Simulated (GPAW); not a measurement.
# WC (Fm-3m) in GPAW: a series of runs, part 2 of 2

GPAW 26.7.0. Earlier steps stand in the parts before.

## (3) Relaxation of cell and atoms, PBEsol

Contents of run.py:

```python
from ase import Atoms
from ase.filters import FrechetCellFilter
from ase.io import write
from ase.optimize import BFGS
from gpaw import GPAW, PW, setup_paths

setup_paths.insert(0, '.')

atoms = Atoms(['W', 'C'],
              cell=[[0.0, 2.192684, 2.192684],
                    [2.192684, 0.0, 2.192684],
                    [2.192684, 2.192684, 0.0]],
              scaled_positions=[[0.0, 0.0, 0.0],
                                [0.5, 0.5, 0.5]],
              pbc=True)

calc = GPAW(mode=PW(800),
            xc='PBEsol',
            kpts={'size': (10, 10, 10), 'gamma': True},
            occupations={'name': 'fermi-dirac', 'width': 0.05},
            nbands=19,
            convergence={'density': 1e-05, 'forces': 0.0001},
            maxiter=150,
            txt='gpaw.txt')
atoms.calc = calc
opt = BFGS(FrechetCellFilter(atoms), trajectory='relax.traj', logfile='-')
done = opt.run(fmax=0.02, steps=60)
calc.write('gs.gpw')
write('result.traj', atoms)
print('Converged:', done)
print('Cell:', atoms.cell.cellpar().round(4))
print('Volume:', round(atoms.get_volume(), 4))
print(atoms.get_scaled_positions().round(5))
```

Potentials or basis: PAW data sets generated in the run's folder for this functional, pw.

Launch:

```bash
> gpaw-setup -f PBEsol C W
> OMP_NUM_THREADS=1 python run.py
```

gpaw.txt:

```text
__  _  _
 | _ |_)|_||  |
 |__||  | ||/\| - 26.7.0

Input parameters:
  mode=PW(ecut=800.0),
  convergence={'density': 1e-05, 'forces': 0.0001},
  kpts=MonkhorstPack(size=(10, 10, 10), gamma=True),
  maxiter=150,
  nbands=19,
  occupations=Occupations(name='fermi-dirac', width=0.05),
  xc=XC(name='PBEsol')

Diagonalizing LCAO Hamiltonian
Converting LCAO to pw mode

              C

       W

Atoms  # Å, Bohr magnetons
|   | symbol |        x |        y |        z |    initial magnetic moments |
|---|--------|----------|----------|----------|-----------------------------|
| 0 |      W | 0.000000 | 0.000000 | 0.000000 | ( 0.0000,  0.0000,  0.0000) |
| 1 |      C | 2.192684 | 2.192684 | 2.192684 | ( 0.0000,  0.0000,  0.0000) |

Unit cell  # Å
| periodic |        x |        y |        z |  lengths |    angles |
|----------|----------|----------|----------|----------|-----------|
|      yes | 0.000000 | 2.192684 | 2.192684 | 3.100923 | 60.000000 |
|      yes | 2.192684 | 0.000000 | 2.192684 | 3.100923 | 60.000000 |
|      yes | 2.192684 | 2.192684 | 0.000000 | 3.100923 | 60.000000 |

Number of symmetries: 48
Symmetry operations  # r_c * U_cc + t_c -> r_c
|    | kind |            matrix            |
|----|------|------------------------------|
|  0 |  σ   |  1, 0, 0,  1, 0,-1,  1,-1, 0 |
|  1 |  C2  |  1, 0, 0,  1,-1, 0,  1, 0,-1 |
|  2 |  E   |  1, 0, 0,  0, 1, 0,  0, 0, 1 |
|  3 |  σ   |  1, 0, 0,  0, 0, 1,  0, 1, 0 |
|  4 |  C4  |  1, 0,-1,  1, 0, 0,  1,-1, 0 |
[... 530 lines left out ...]
| periodic |        x |         y |         z |  lengths |    angles |
|----------|----------|-----------|-----------|----------|-----------|
|      yes | 0.000000 |  2.171065 |  2.171065 | 3.070350 | 60.000000 |
|      yes | 2.171065 | -0.000000 |  2.171065 | 3.070350 | 60.000000 |
|      yes | 2.171065 |  2.171065 | -0.000000 | 3.070350 | 60.000000 |

Number of symmetries: 48
Symmetry operations  # r_c * U_cc + t_c -> r_c
|    | kind |            matrix            |
|----|------|------------------------------|
|  0 |  σ   |  1, 0, 0,  1, 0,-1,  1,-1, 0 |
|  1 |  C2  |  1, 0, 0,  1,-1, 0,  1, 0,-1 |
|  2 |  E   |  1, 0, 0,  0, 1, 0,  0, 0, 1 |
|  3 |  σ   |  1, 0, 0,  0, 0, 1,  0, 1, 0 |
|  4 |  C4  |  1, 0,-1,  1, 0, 0,  1,-1, 0 |
|  5 |  S6  |  1, 0,-1,  1,-1, 0,  1, 0, 0 |
|  6 |  σ   |  1, 0,-1,  0, 1,-1,  0, 0,-1 |
|  7 |  C3  |  1, 0,-1,  0, 0,-1,  0, 1,-1 |
|  8 |  S6  |  1,-1, 0,  1, 0, 0,  1, 0,-1 |
[... 173 lines left out ...]
SCF iterations
|iter     | |      energy | eigst |  dens |force |
|---------|-|-------------|-------|-------|------|
|iter:   1| |  -21.680931 | -1.80 |       |      |
|iter:   2| |  -21.679875 | -4.99 | -2.20 |      |
|iter:   3| |  -21.675834c| -3.93 | -2.24 |      |
|iter:   4| |  -21.675858c| -5.14 | -2.95 |      |
|iter:   5| |  -21.675896c| -6.46 | -3.58 |      |
|iter:   6| |  -21.675896c| -7.78c| -4.94 |      |
|iter:   7| |  -21.675896c| -8.43c| -5.23c|      |
|iter:   8| |  -21.675896c| -9.05c| -5.57c|-24.63c|

Converged in 8 steps
Energy contributions relative to reference atoms: (reference = -439665.733139)

Energy contributions:
  Kinetic:          14.798203
  Coulomb:         -15.248315
  Zero:              0.004473
  External:          0.000000
  Xc:              -21.227150
  Entropy:          -0.006212
  Spinorbit:         0.000000
  ----------------------------
  Free energy:     -21.679002
  Extrapolated:    -21.675896
[... 24 lines left out ...]
No gap
No difference between direct/indirect transitions

Stress tensor  # eV/Ang^3
|         x |         y |         z |
|-----------|-----------|-----------|
| -0.001184 |  0.000000 |  0.000000 |
|  0.000000 | -0.001184 |  0.000000 |
|  0.000000 |  0.000000 | -0.001184 |

Forces  # eV/Ang
|       x |        y |        z |
|---------|----------|----------|
| 0.00000 | -0.00000 | -0.00000 |  # W    0
| 0.00000 |  0.00000 |  0.00000 |  # C    1

# Writing to gs.gpw (mode='')
```

Hardware: 1 thread of Arm Neoverse V2, shared host.

Results:

- Free energy: -21.6790 eV
- Relaxed volume: 10.23 Å³/atom
- Relaxed cell: a = 3.070 Å, b = 3.070 Å, c = 3.070 Å, α = 60.00°, β = 60.00°, γ = 60.00°
- Space group after relaxing (to 0.05 Å): Fm-3m (No. 225)
- Energy gained by relaxing: 10.1 meV/atom
- Ionic steps: 3
- Pressure after relaxing: 0.2 GPa
- Band gap on the k mesh: none (metal or under the smearing width)

The path:
| step | energy change (eV) | largest force (eV/Å) | pressure (GPa) | volume (Å³) |
| --- | --- | --- | --- | --- |
| 1 | 0.0000 | 0.0000 | -10.76 | 21.08 |
| 2 | -0.0156 | 0.0000 | -5.35 | 20.77 |
| 3 | -0.0201 | 0.0000 | 0.19 | 20.47 |

Final structure:
```
W C
1.0
     0.00000    2.17107    2.17107
     2.17107    0.00000    2.17107
     2.17107    2.17107    0.00000
W C
1 1
Direct
  0.00000 0.00000 0.00000
  0.50000 0.50000 0.50000
```

Levels at points of the mesh, in eV from the Fermi level:
| k point | band 6 | band 7 | band 8 | band 9 | band 10 | band 11 | band 12 | band 13 |
| --- | --- | --- | --- | --- | --- | --- | --- | --- |
| (0.00, 0.00, 0.00) | -2.93 | -2.93 | -2.93 | -1.13 | -1.13 | -1.13 | -1.04 | -1.04 |
| (0.50, 0.50, 0.00) | -6.06 | -5.71 | -2.58 | -2.58 | 0.86 | 2.34 | 2.34 | 5.68 |
| (0.50, 0.50, 0.50) | -10.09 | -6.82 | -6.82 | 1.05 | 1.05 | 2.40 | 4.91 | 9.08 |

Caveat: the real-space grid changes only in steps as the cell moves. Spin-orbit coupling is left out, which matters for the levels of W.

## (4) Relaxation of cell and atoms, PBEsol, target pressure 2 GPa, at which the enthalpy is minimised

Edit run.py of step 3 so:

```diff
@@ -4,2 +4,3 @@
 from ase.optimize import BFGS
+from ase.units import GPa
 from gpaw import GPAW, PW, setup_paths
@@ -25,3 +26,3 @@
 atoms.calc = calc
-opt = BFGS(FrechetCellFilter(atoms), trajectory='relax.traj', logfile='-')
+opt = BFGS(FrechetCellFilter(atoms, scalar_pressure=2 * GPa), trajectory='relax.traj', logfile='-')
 done = opt.run(fmax=0.02, steps=60)
```

Launch:

```bash
> gpaw-setup -f PBEsol C W
> OMP_NUM_THREADS=1 python run.py
```

It converged, with:

```
Free energy                                            : -21.6780 eV
Relaxed volume                                         : 10.18 Å³/atom
Relaxed cell                                           : a = 3.065 Å, b = 3.065 Å, c = 3.065 Å, α = 60.00°, β = 60.00°, γ = 60.00°
Space group after relaxing (to 0.05 Å)                 : Fm-3m (No. 225)
Energy change on relaxing (the enthalpy is what falls) : -9.6 meV/atom
Ionic steps                                            : 3
Pressure after relaxing                                : 2.3 GPa
Band gap on the k mesh                                 : none (metal or under the smearing width)
```

The path:
| step | energy change (eV) | largest force (eV/Å) | pressure (GPa) | volume (Å³) |
| --- | --- | --- | --- | --- |
| 1 | 0.0000 | 0.0000 | -10.76 | 21.08 |
| 2 | -0.0173 | 0.0000 | -4.30 | 20.71 |
| 3 | -0.0191 | 0.0000 | 2.26 | 20.36 |

Final structure:
```
CELL_PARAMETERS angstrom
0.00000 2.16729 2.16729
2.16729 0.00000 2.16729
2.16729 2.16729 0.00000
ATOMIC_POSITIONS crystal
W 0.00000 0.00000 0.00000
C 0.50000 0.50000 0.50000
```

Levels at points of the mesh, in eV from the Fermi level:
```csv
k point,band 7,band 8,band 9,band 10,band 11,band 12
"(0.00, 0.00, 0.00)",-2.95,-2.95,-1.14,-1.14,-1.14,-1.05
"(0.50, 0.50, 0.00)",-5.72,-2.59,-2.59,0.87,2.36,2.36
"(0.50, 0.50, 0.50)",-6.86,-6.86,1.06,1.06,2.42,4.92
```

Caveat: the real-space grid changes only in steps as the cell moves. Spin-orbit coupling is left out, which matters for the levels of W.

## (5) The reference run

An earlier run on the cell as given: functional PBE; potentials or basis GPAW PAW data sets (gpaw-data 1.2.1); cutoff 800 eV; basis pw; k mesh 10 × 10 × 10; occupations fermi-dirac, width 0.05 eV; no spin polarisation.

- Pressure: -1.8 GPa
- Band gap on the k mesh: none (metal or under the smearing width)

## (6) Summary

| task | level | potentials or basis | cell | k mesh | cutoff (eV) | maxiter | convergence | optimizer | fmax | max steps | gap on the mesh (eV) | pressure (GPa) |
| --- | --- | --- | --- | --- | --- | --- | --- | --- | --- | --- | --- | --- |
| single point | PBE | GPAW PAW data sets (gpaw-data 1.2.1), pw | as given | 8 × 8 × 8 | 650 | 120 | default | - | - | - | none | -1.2 |
| relaxation of cell and atoms | PBEsol | PAW data sets generated in the run's folder for this functional, pw | relaxed | 10 × 10 × 10 | 800 | 150 | density=1e-05 forces=0.0001 | BFGS | 0.02 eV/Å | 60 | none | 0.2 |
| relaxation of cell and atoms | PBEsol | PAW data sets generated in the run's folder for this functional, pw | relaxed to 2 GPa | 10 × 10 × 10 | 800 | 150 | density=1e-05 forces=0.0001 | BFGS | 0.02 eV/Å | 60 | none | 2.3 |
| single point | PBE | GPAW PAW data sets (gpaw-data 1.2.1), pw | as given | 10 × 10 × 10 | 800 | 150 | - | - | - | - | none | -1.8 |

Alike in all rows: no spin polarisation; smearing fermi-dirac 0.05 eV.

Caveats: the real-space grid changes only in steps as the cell moves (some runs); the cutoff is short for stress and forces, so pressures can be off by a GPa or more (some runs).

Total energies depend on the potentials used, so only differences within one code and one set of settings carry meaning.
